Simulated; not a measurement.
A run of the program:

The input input.yaml:

```yaml
crystal:
  lattice:
    - [3.98, 0.0, 0.0]
    - [0.0, 3.98, 0.0]
    - [0.0, 0.0, 3.98]
  atoms:
    - { symbol: Tl, position: [0.0, 0.0, 0.0] }
    - { symbol: Br, position: [0.5, 0.5, 0.5] }
kpoints:
  mp_grid: { grid: [7, 7, 7] }
scf:
  occupations: { method: fermi_dirac, width: 0.05 }
hamiltonian:
  xc: rpbe
  dispersion: d3bj
  pseudopotentials: { kind: all_electron, lapw: { basis_error: 0.001 } }
output:
  forces: true
  stress: true
relax:
  f_tol: 0.01
  max_steps: 60
  cell: {}
```

Potentials or basis: all-electron LAPW, scalar-relativistic.

The run is started by

```console
$ dft run input.yaml --threads 1 --pin off --max-ram 3072MiB --backend cpu --events-out ev --progress --plain --runs-dir out
```

Hardware: 1 thread of Arm Neoverse V1, on a shared host.

**Question.** Estimate the wall time of this run.

**Answer.** Run time: 22 s on 1 thread of Arm Neoverse V1, on a shared host, peak memory 0.28 GiB. Counts: scf iterations 35, plane waves 251, k points 20, bands 36, ion steps 6.
